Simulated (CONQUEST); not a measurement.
# GaN (P6_3mc) in CONQUEST: notebook

Runs on GaN. Level: PBE. Tasks: equation of state.

All numbers are computed with CONQUEST 1.3; they aren't measurements. Logs are shortened: lines on timing, memory, paths and dates and some standing lists are left out, and cuts for length are marked.

### Step 1. Starting point

It takes space group P6_3mc (No. 186, hexagonal). The conventional cell has a = 3.180 Å, b = 3.180 Å, c = 5.166 Å, α = 90.00°, β = 90.00°, γ = 120.00°. Around Ga (site symmetry 3m) lie 4 N at 1.94 to 1.95 Å. N (site symmetry 3m) is surrounded by 4 Ga at 1.94 to 1.95 Å.

### Step 2. Equation of state, PBE, 10.63 Å³/atom (volume scaled by 0.94)

The input, Conquest_input:

```
IO.Title GaN
IO.Coordinates coords.dat
IO.FractionalAtomicCoords T
IO.Iprint 2
IO.Iprint_init 1
General.NumberOfSpecies 2
General.PseudopotentialType hamann
AtomMove.TypeOfRun static
AtomMove.FullStress T
Grid.PointsAlongX 36
Grid.PointsAlongY 60
Grid.PointsAlongZ 60
DM.SolutionMethod diagon
Diag.MPMesh T
Diag.GammaCentred T
Diag.MPMeshX 8
Diag.MPMeshY 5
Diag.MPMeshZ 5
Diag.kT 0.00183747
minE.SCTolerance 1e-6
SC.MaxIters 100
IO.AtomChargeOutput T
%block ChemicalSpeciesLabel
1 69.720 Ga
2 14.010 N
%endblock
```

The input, coords.dat:

```
    5.8866552858     0.0000000000     0.0000000000
    0.0000000000     9.5630381153     0.0000000000
    0.0000000000     0.0000000000    10.1959860416
8
  0.0000000000   0.5000000000   0.3333333330 1 T T T
  0.5000000000   0.5000000000   0.8333333330 1 T T T
  0.0000000000   0.0000000000   0.6666666670 1 T T T
  0.5000000000   0.0000000000   0.1666666670 1 T T T
  0.0000000000   0.8750000000   0.3333333330 2 T T T
  0.5000000000   0.8750000000   0.8333333330 2 T T T
  0.0000000000   0.3750000000   0.6666666670 2 T T T
  0.5000000000   0.3750000000   0.1666666670 2 T T T
```

Potentials or basis: PseudoDojo NC PBE, DZ, grid of 36 × 60 × 60 points.

Started as:

```console
Conquest
```

What it wrote:

```text
Simulation cell dimensions:     5.8867 a0 x     9.5630 a0 x    10.1960 a0

      Atomic coordinates (a0)
         Atom         X         Y         Z  Species
            1    0.0000    4.7815    3.3987        1
            2    2.9433    4.7815    8.4967        1
            3    0.0000    0.0000    6.7973        1
            4    2.9433    0.0000    1.6993        1
            5    0.0000    8.3677    3.3987        2
            6    2.9433    8.3677    8.4967        2
            7    0.0000    3.5861    6.7973        2
            8    2.9433    3.5861    1.6993        2

         Monkhorst-Pack mesh:   8 x   5 x   5 gamma-centred
        This calculation includes non-local pseudopotentials,
         with a maximum core radius of      8.05697590

    Job title: GaN
    Job to be run: static calculation

[... 5 lines left out ...]
      Using Fermi-Dirac smearing

    Integration grid size:     36 x   60 x   60

    Integration grid spacing:  0.164 a0 x 0.159 a0 x 0.170 a0

    Number of species:  2
    --------------------------------------------------------
    |   #  mass (au)  Charge (e)  SF Rad (a0)  NSF  Label  |
    --------------------------------------------------------
    |   1     69.720      13.000        8.327   13  Ga     |
    |   2     14.010       5.000        5.778    8  N      |
    --------------------------------------------------------
          SCF tolerance:                 0.00000100
          SCF iterations:               100

    The functional used will be GGA PBE96

           radial cut-off to be used is taken to be max PAO cut-off radius for this species:    8.056976

           greatest ang. mom. for making density from PAOs:  2

           radial cut-off to be used is taken to be max PAO cut-off radius for this species:    5.483972

           greatest ang. mom. for making density from PAOs:  1
    Minimum blocs/proc is     2025. Maximum blocs/proc is     2025
    set_atom_dens: In set_atomic_density, electrons :      72.000000000000
 matrix_size & matrix_size_padH =           84          84

    Screened ion int: energy:    -274.109003805727 Ha

    new_SC_potl: Starting.  Tolerance:  0.10000E-05

    PulayMixSC: Starting Pulay mixing, A_up =  0.500 A_dn =  0.500
    PulayMixSC: Spin non-polarised calculation.
          Harris-Foulkes Energy            :      -347.657985822893920 Ha
          (TS=0 as O(N) or entropic contribution is negligible)
          DFT Total Energy                 :      -346.887380571983726 Ha
          Total number of electrons        :        72.000000000000412
    PulayMixSC: Pulay iteration     1 residual:              0.56993E-02
          Harris-Foulkes Energy            :      -347.407926478027889 Ha
          (TS=0 as O(N) or entropic contribution is negligible)
          DFT Total Energy                 :      -347.306781756846476 Ha
          Total number of electrons        :        72.000002892987553
    PulayMixSC: Pulay iteration     2 residual:              0.27243E-02
          Harris-Foulkes Energy            :      -347.370786568800156 Ha
          (TS=0 as O(N) or entropic contribution is negligible)
          DFT Total Energy                 :      -347.370344278734308 Ha
          Total number of electrons        :        71.999994994920897
    PulayMixSC: Pulay iteration     3 residual:              0.66609E-03
          Harris-Foulkes Energy            :      -347.370707550531165 Ha
          (TS=0 as O(N) or entropic contribution is negligible)
          DFT Total Energy                 :      -347.370676974980370 Ha
          Total number of electrons        :        71.999987507623544
    PulayMixSC: Pulay iteration     4 residual:              0.45879E-04
          Harris-Foulkes Energy            :      -347.370681175535879 Ha
          (TS=0 as O(N) or entropic contribution is negligible)
          DFT Total Energy                 :      -347.370682121997902 Ha
          Total number of electrons        :        71.999987989699562
    PulayMixSC: Pulay iteration     5 residual:              0.16164E-04
          Harris-Foulkes Energy            :      -347.370682210414202 Ha
          (TS=0 as O(N) or entropic contribution is negligible)
          DFT Total Energy                 :      -347.370682206517586 Ha
          Total number of electrons        :        71.999987822490894
    PulayMixSC: Pulay iteration     6 residual:              0.14032E-05
          Harris-Foulkes Energy            :      -347.370682208679057 Ha
          (TS=0 as O(N) or entropic contribution is negligible)
          DFT Total Energy                 :      -347.370682208181222 Ha
          Total number of electrons        :        71.999987863862572
    PulayMixSC: Pulay iteration     7 residual:              0.21844E-06
    PulayMixSC: Reached SCF tolerance of  0.21844E-06 after      7 iterations
      | Number of electrons      =        71.999988
      |* band energy as 2Tr[K.H] =       -45.232238762658731 Ha
      |  screened ion-ion energy =      -274.109003805727184 Ha
      |  Ha correction           =         0.272348224705225 Ha
      |  XC correction           =       -28.301761633567835 Ha
      |* Harris-Foulkes energy   =      -347.370682208679057 Ha
      |* DFT total energy        =      -347.370682208181222 Ha
      |  estimated accuracy      =        -0.000000000497835 Ha

    force: Forces on atoms (Ha/a0)
    force:  Atom   X              Y              Z
    force:     1  -0.0000000000  -0.0035724321   0.0001120389
    force:     2   0.0000000000  -0.0035724321   0.0001120389
    force:     3  -0.0000000000  -0.0035724321  -0.0001120389
    force:     4   0.0000000000  -0.0035724321  -0.0001120389
    force:     5   0.0000000000   0.0034531530  -0.0001116397
    force:     6   0.0000000000   0.0034531530  -0.0001116397
    force:     7  -0.0000000000   0.0034531530   0.0001116397
    force:     8   0.0000000000   0.0034531530   0.0001116397

    force: Maximum force :        0.00357243(Ha/a0) on atom         3 in y direction
    force: Force Residual:        0.00351508 Ha/a0
    force: Total stress:        -27.89583128     0.00000000     0.00000000 GPa
                            -0.00000000   -30.14132334    -0.00000000
                             0.00000000    -0.00000000   -27.50054461
    force: Average pressure:     28.51256641 GPa

    force: Finished force
    get_E_and_F: Change in energy during last step of electronic optimisation:  0.17351E-08

    BIBLIOGRAPHY: Please consider citing the following references in the conquest.bib file

    CONQUEST:         Bowler2002pt, Miyazaki2004, Nakata2020
    Basis:            Bowler2019
    DM:               Bowler:2006xr
    Pseudopotentials: Hamann2013, Bowler2019
    XC functional:    Perdew1996
```

Run time: 2.2 min. Hardware: 1 thread of Intel Xeon Platinum 8488C (Sapphire Rapids), shared host; peak memory 1.3 GiB.

Results:

| Item | Value |
| --- | --- |
| Free energy | -9452.4378 eV |
| Pressure | 28.5 GPa |
| Largest force | 0.184 eV/Å |
| Band gap on the k mesh | 2.51 eV |
| Mulliken charges | Ga +1.40; N -1.40 e |

Caveat: the atomic basis is small; Mulliken charges move with the basis; an odd mesh through Γ misses points on the zone boundary, where band edges often lie; the basis of atomic orbitals isn't converged, which shifts pressures, moduli and gaps.

### Step 3. Equation of state, PBE, 10.86 Å³/atom (volume scaled by 0.96)

Conquest_input is that of step 2.

Changes to coords.dat since step 2:

```diff
@@ -1,4 +1,4 @@
-    5.8866552858     0.0000000000     0.0000000000
-    0.0000000000     9.5630381153     0.0000000000
-    0.0000000000     0.0000000000    10.1959860416
+    5.9281119706     0.0000000000     0.0000000000
+    0.0000000000     9.6303856731     0.0000000000
+    0.0000000000     0.0000000000    10.2677911260
 8
```

Potentials or basis: PseudoDojo NC PBE, DZ, grid of 36 × 60 × 60 points.

Started as:

```console
Conquest
```

Wall time 1.9 min (1 thread of Intel Xeon Platinum 8488C (Sapphire Rapids), shared host); peak memory 1.3 GiB.

It converged, with:

```yaml
Free_energy: -9452.7292 eV
Pressure: 22.9 GPa
Largest_force: 0.170 eV/Å
Band_gap_on_the_k_mesh: 2.36 eV
Mulliken_charges: Ga +1.41; N -1.41 e
```

Caveat: the atomic basis is small; Mulliken charges move with the basis; an odd mesh through Γ misses points on the zone boundary, where band edges often lie; the basis of atomic orbitals isn't converged, which shifts pressures, moduli and gaps.

### Step 4. Equation of state, PBE, 11.08 Å³/atom (volume scaled by 0.98)

Conquest_input is that of step 3.

Changes to coords.dat since step 3:

```diff
@@ -1,4 +1,4 @@
-    5.9281119706     0.0000000000     0.0000000000
-    0.0000000000     9.6303856731     0.0000000000
-    0.0000000000     0.0000000000    10.2677911260
+    5.9689967934     0.0000000000     0.0000000000
+    0.0000000000     9.6968042249     0.0000000000
+    0.0000000000     0.0000000000    10.3386057163
 8
```

Started as:

```console
Conquest
```

Run time: 1.8 min. Hardware: 1 thread of Intel Xeon Platinum 8488C (Sapphire Rapids), shared host; peak memory 1.2 GiB.

Results (log left out):

* Free energy: -9452.9548 eV
* Pressure: 17.1 GPa
* Largest force: 0.158 eV/Å
* Band gap on the k mesh: 2.20 eV
* Mulliken charges: Ga +1.40; N -1.40 e

Caveat: the atomic basis is small; Mulliken charges move with the basis; an odd mesh through Γ misses points on the zone boundary, where band edges often lie; the basis of atomic orbitals isn't converged, which shifts pressures, moduli and gaps.

### Step 5. Equation of state, PBE, 11.31 Å³/atom

Conquest_input is that of step 4.

Changes to coords.dat since step 4:

```diff
@@ -1,4 +1,4 @@
-    5.9689967934     0.0000000000     0.0000000000
-    0.0000000000     9.6968042249     0.0000000000
-    0.0000000000     0.0000000000    10.3386057163
+    6.0093290763     0.0000000000     0.0000000000
+    0.0000000000     9.7623251598     0.0000000000
+    0.0000000000     0.0000000000    10.4084632794
 8
```

Started as:

```console
Conquest
```

It took 1.8 min on 1 thread of Intel Xeon Platinum 8488C (Sapphire Rapids), shared host; peak memory 1.2 GiB.

It converged, with:

| Property | Result |
| --- | --- |
| Free energy | -9453.1216 eV |
| Pressure | 12.7 GPa |
| Largest force | 0.150 eV/Å |
| Band gap on the k mesh | 2.05 eV |
| Mulliken charges | Ga +1.40; N -1.40 e |

Caveat: the atomic basis is small; Mulliken charges move with the basis; an odd mesh through Γ misses points on the zone boundary, where band edges often lie; the basis of atomic orbitals isn't converged, which shifts pressures, moduli and gaps.

### Step 6. Equation of state, PBE, 11.54 Å³/atom (volume scaled by 1.02)

Conquest_input is that of step 5.

Changes to coords.dat since step 5:

```diff
@@ -1,4 +1,4 @@
-    6.0093290763     0.0000000000     0.0000000000
-    0.0000000000     9.7623251598     0.0000000000
-    0.0000000000     0.0000000000    10.4084632794
+    6.0491271174     0.0000000000     0.0000000000
+    0.0000000000     9.8269782040     0.0000000000
+    0.0000000000     0.0000000000    10.4773955087
 8
```

Potentials or basis: PseudoDojo NC PBE, DZ, grid of 36 × 60 × 60 points.

Started as:

```console
Conquest
```

It took 1.8 min on 1 thread of Intel Xeon Platinum 8488C (Sapphire Rapids), shared host; peak memory 1.2 GiB.

It converged, with:

| Property | Result |
| --- | --- |
| Free energy | -9453.2396 eV |
| Pressure | 8.5 GPa |
| Largest force | 0.146 eV/Å |
| Band gap on the k mesh | 1.91 eV |
| Mulliken charges | Ga +1.39; N -1.39 e |

Caveat: the atomic basis is small; Mulliken charges move with the basis; an odd mesh through Γ misses points on the zone boundary, where band edges often lie; the basis of atomic orbitals isn't converged, which shifts pressures, moduli and gaps.

### Step 7. Equation of state, PBE, 11.76 Å³/atom (volume scaled by 1.04)

Conquest_input is that of step 6.

Changes to coords.dat since step 6:

```diff
@@ -1,4 +1,4 @@
-    6.0491271174     0.0000000000     0.0000000000
-    0.0000000000     9.8269782040     0.0000000000
-    0.0000000000     0.0000000000    10.4773955087
+    6.0884082642     0.0000000000     0.0000000000
+    0.0000000000     9.8907915388     0.0000000000
+    0.0000000000     0.0000000000    10.5454324508
 8
```

Started as:

```console
Conquest
```

Wall time 1.7 min (1 thread of Intel Xeon Platinum 8488C (Sapphire Rapids), shared host); peak memory 1.2 GiB.

Results (log left out):

```
Free energy            : -9453.3158 eV
Pressure               : 4.9 GPa
Largest force          : 0.144 eV/Å
Band gap on the k mesh : 1.77 eV
Mulliken charges       : Ga +1.39; N -1.39 e
```

Caveat: the atomic basis is small; Mulliken charges move with the basis; an odd mesh through Γ misses points on the zone boundary, where band edges often lie; the basis of atomic orbitals isn't converged, which shifts pressures, moduli and gaps.

### Step 8. Equation of state, PBE, 11.99 Å³/atom (volume scaled by 1.06)

Conquest_input is that of step 7.

Changes to coords.dat since step 7:

```diff
@@ -1,4 +1,4 @@
-    6.0884082642     0.0000000000     0.0000000000
-    0.0000000000     9.8907915388     0.0000000000
-    0.0000000000     0.0000000000    10.5454324508
+    6.1271889804     0.0000000000     0.0000000000
+    0.0000000000     9.9537919095     0.0000000000
+    0.0000000000     0.0000000000    10.6126026214
 8
```

Started as:

```console
Conquest
```

Wall time 92 s (1 thread of Intel Xeon Platinum 8488C (Sapphire Rapids), shared host); peak memory 1.2 GiB.

Results (log left out):

- Free energy: -9453.3507 eV
- Pressure: 1.4 GPa
- Largest force: 0.136 eV/Å
- Band gap on the k mesh: 1.63 eV
- Mulliken charges: Ga +1.38; N -1.38 e

Caveat: the atomic basis is small; Mulliken charges move with the basis; an odd mesh through Γ misses points on the zone boundary, where band edges often lie; the basis of atomic orbitals isn't converged, which shifts pressures, moduli and gaps.

### Step 9. Equation of state, PBE

Potentials or basis: PseudoDojo NC PBE, DZ, grid of 36 × 60 × 60 points.

No new run: the results of the series are fitted here.

What came out:

```
Equilibrium volume                        : 12.13 Å³/atom (rough: see the caveat)
Bulk modulus at fixed shape and positions : 143 GPa (rough)
```

Energy against volume, from the lowest point:
| volume (Å³/atom) | energy (meV/atom) |
| --- | --- |
| 10.632 | 114.11 |
| 10.858 | 77.69 |
| 11.084 | 49.48 |
| 11.310 | 28.64 |
| 11.537 | 13.88 |
| 11.763 | 4.36 |
| 11.989 | 0.00 |

Caveat: the minimum lies near or beyond the end of the volumes run; the atomic basis is small; the cell was scaled at fixed shape and fractional positions, which overstates the stiffness of a crystal with free parameters, most of all of layers and chains; the basis of atomic orbitals isn't converged, which shifts pressures, moduli and gaps.
